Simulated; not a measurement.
All numbers below come from DFT PBE, scalar-relativistic, plane waves, PAW. All cells share a 420 eV cutoff and Γ-centred k meshes spaced at most about 0.3 Å⁻¹ (2π included). No spin polarisation.

Temperature and zero-point effects are left out.

**Question.** Order these relaxed structures of SiC by energy, lowest first, with the energy over the lowest of them.
1.

Space group Pnma (No. 62). a = 5.874 Å, b = 3.141 Å, c = 5.197 Å, α = 90.00°, β = 90.00°, γ = 90.00°
```tsv
atom	site	symmetry	x	y	z
Si	4c	.m.	0.8409	0.7500	0.4048
C	4c	.m.	0.8265	0.2500	0.6056
```

2.

Space group Ibam (No. 72). a = 6.269 Å, b = 7.560 Å, c = 5.536 Å, α = 90.00°, β = 90.00°, γ = 90.00°
| atom | site | symmetry | x | y | z |
| --- | --- | --- | --- | --- | --- |
| Si | 8j | ..m | 0.9054 | 0.8537 | 0.5000 |
| Si | 4b | 222 | 0.0000 | 0.5000 | 0.2500 |
| C | 8j | ..m | 0.1044 | 0.3444 | 0.0000 |
| C | 4a | 222 | 0.0000 | 0.0000 | 0.2500 |

3.

Space group P-6m2 (No. 187). a = 3.097 Å, b = 3.097 Å, c = 5.585 Å, α = 90.00°, β = 90.00°, γ = 120.00°
| atom | site | symmetry | x | y | z |
| --- | --- | --- | --- | --- | --- |
| Si | 1e | -6m2 | 0.6667 | 0.3333 | 0.0000 |
| C | 1c | -6m2 | 0.3333 | 0.6667 | 0.0000 |

4.

Space group F-43m (No. 216). a = 4.380 Å, b = 4.380 Å, c = 4.380 Å, α = 90.00°, β = 90.00°, γ = 90.00°
```tsv
atom	site	symmetry	x	y	z
Si	4a	-43m	0.0000	0.0000	0.0000
C	4d	-43m	0.2500	0.2500	0.7500
```

**Answer.** 4 (0 meV/atom), 1 (187 meV/atom), 2 (417 meV/atom), 3 (502 meV/atom). Forms: cell 4 zinc blende type, F-43m; cell 1 Pnma; cell 2 Ibam; cell 3 P-6m2. Counting C atoms around Si (those within 1.25 times the shortest such distance or 1.15 times the sum of covalent radii): cell 4 has Si 4; cell 1 has Si 4; cell 2 has Si 4; cell 3 has Si 3. Cell 2 holds Si–Si pairs (shortest 2.51 Å) (bonds between like non-metal atoms; other contacts aren't counted). Origin: cell 1, cell 2 and cell 3, invented; cell 4, reached from a cell as deposited in COD, among other starts. Shaken at random and relaxed again, cell 4 came back.

No dispersion correction is applied, so the spacing and binding between layers, chains or molecules are poorly described (P-6m2), and this can change margins and order among such cells. Cells without such a test can be saddle points. Some candidate types were left out of the draw beforehand, so a known form may be missing.
